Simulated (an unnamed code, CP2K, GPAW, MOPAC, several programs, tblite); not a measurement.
# What each method gives for BaP3 (C2/m)

An 8-atom cell of BaP3 (C2/m) from a materials database, relaxed with r2SCAN in the unnamed code, was computed with several methods. The symmetry is C2/m (No. 12, monoclinic); a = 11.756 Å, b = 7.705 Å, c = 4.785 Å, β = 112.4° in the conventional setting, 25.03 Å³ an atom. Around Ba lie 10 P at 3.24–3.62 Å; around P lie 3 P at 2.19–2.23 Å and 2 Ba at 3.46–3.54 Å; around P lie 2 P at 2.19 Å and 4 Ba at 3.24–3.62 Å. Spin-unpolarised throughout; all numbers are computed.

```cif
data_structure
_symmetry_space_group_name_H-M 'P 1'
_symmetry_Int_Tables_number 1
_cell_length_a 7.0277
_cell_length_b 7.0277
_cell_length_c 4.7847
_cell_angle_alpha 108.618
_cell_angle_beta 108.618
_cell_angle_gamma 66.481
_cell_volume 200.27
loop_
_atom_site_label
_atom_site_type_symbol
_atom_site_fract_x
_atom_site_fract_y
_atom_site_fract_z
_atom_site_occupancy
Ba1 Ba 0.82647 0.82647 0.68589 1
Ba2 Ba 0.17353 0.17353 0.31411 1
P1 P 0.59110 0.59110 0.97755 1
P2 P 0.40890 0.40890 0.02245 1
P3 P 0.18462 0.64921 0.29171 1
P4 P 0.35079 0.81538 0.70829 1
P5 P 0.81538 0.35079 0.70829 1
P6 P 0.64921 0.18462 0.29171 1
```

Gaps and times are for a single point on this cell; volume and bulk modulus come from each method's own relaxation or energy curve at fixed shape, which is too stiff where a cell has free coordinates or axes. Times are rough, from shared hosts (Arm Neoverse V2), and each method has its own mesh and cell size. A double dagger marks a value from a curve with shape and coordinates held. PM6 (MOPAC): levels, charges or heat of formation failed a check of plausibility, so no values are given. A star marks a curve whose lowest point is an end point. PM6 (MOPAC), PM7 (MOPAC), GFN2-xTB (tblite) treat a cluster of cells at its zone centre, which samples few k points: where these miss a band edge, the gap comes out too large for that reason alone. Gaps from k meshes are read at a limited set of points (mesh, symmetry points, PBE's band edges), so each method's own least gap may be somewhat smaller. xTB and the PM methods were fitted mostly to molecules, and can miss a solid's gap by electronvolts. Minimal bases can be far off for gaps. GLLB-SC's gap includes the derivative discontinuity. d marks a direct gap, i an indirect one (no mark: not told apart), a dash a value that wasn't computed or didn't pass its checks.

```tsv
method	kind	gap (eV)	own volume (Å³/atom)	bulk modulus (GPa)	atoms computed	processor time
light PBE (260 eV, its own mesh)	light plane-wave	0.57 i	–	–	8	2.3 s
GFN2-xTB (tblite)	tight binding	0.52	22.74*‡	–	64	–
PM7 (MOPAC)	semi-empirical	2.99	27.20‡	143‡	64	–
PBE/SZV (CP2K)	small basis	1.71 i	–	–	8	–
PBE	semilocal	0.58 i	25.13	59‡	8	14 s
r2SCAN	semilocal	0.82 i	25.03	64‡	8	33 s
PBE/DZVP (CP2K)	small basis	0.54 i	25.66‡	59‡	8	–
PM6 (MOPAC)	semi-empirical	–	–	–	64	–
GLLB-SC (GPAW)	model potential	1.49	–	–	8	–
```

Against r2SCAN (0.82 eV) the nearest gap at the points sampled is that of PBE (-0.24 eV) and the farthest that of PM7 (MOPAC) (+2.17 eV). r2SCAN is only a yardstick of convenience: semilocal gaps usually lie below measured ones, which GLLB-SC and hybrids aim to mend.

Volumes against r2SCAN's: PBE +0.4 %.

Runs without a result: GFN1-xTB (tblite) (single point).

The runs are scalar-relativistic, without spin-orbit coupling.
